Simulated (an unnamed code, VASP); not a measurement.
## Os: VASP and the unnamed code over several settings

```
CELL_PARAMETERS angstrom
2.71575 0.00000 0.00000
-1.35787 2.35191 0.00000
0.00000 0.00000 4.29071
ATOMIC_POSITIONS crystal
Os 0.66667 0.33333 0.75000
Os 0.33333 0.66667 0.25000
```

Change from the starting cell: volume scaled by 0.98.

Single points on this cell with VASP 6.6.1 and the unnamed code. Each row is one pair of runs. Alike in all rows: spin: off; k mesh: 11 × 11 × 6; smearing: fermi-dirac, width 0.05 eV; VASP's potentials, cutoff: VASP PAW PBE potentials, release 64 (Os), 520 eV.

```tsv
level	unnamed code's potentials, cutoff	gap on the k mesh at the Fermi level (eV), VASP	gap on the k mesh at the Fermi level (eV), the unnamed code	pressure (GPa), VASP	pressure (GPa), the unnamed code	largest component of the traceless stress (GPa), VASP	largest component of the traceless stress (GPa), the unnamed code
PBE	unnamed-code PAW, 420 eV	none	none	18.4	18.1	0.60	0.71
PBE	unnamed-code PAW earlier set, 480 eV	none	none	18.4	18.3	0.60	0.67
PBE	unnamed-code PAW earlier set, 700 eV	none	none	18.4	18.3	0.60	0.67
PBE	PseudoDojo stringent (PBE files), 1007 eV	none	none	18.4	17.5	0.60	0.68
PBE	PseudoDojo standard (PBE files), 1007 eV	none	none	18.4	17.5	0.60	0.68
```

Pressure (GPa): the two programs differ by at most 0.86; largest component of the traceless stress (GPa): the two programs differ by at most 0.109.

A gap of «none» marks a metal or a gap that the smearing closes.

Wall times: PBE single point in the unnamed code (5 runs), 1.1 to 2.9 s each on 1 to 2 threads. They ran on various AMD EPYC, Arm Neoverse and Intel Xeon processors. The hosts were shared, and the unnamed code was a development build.
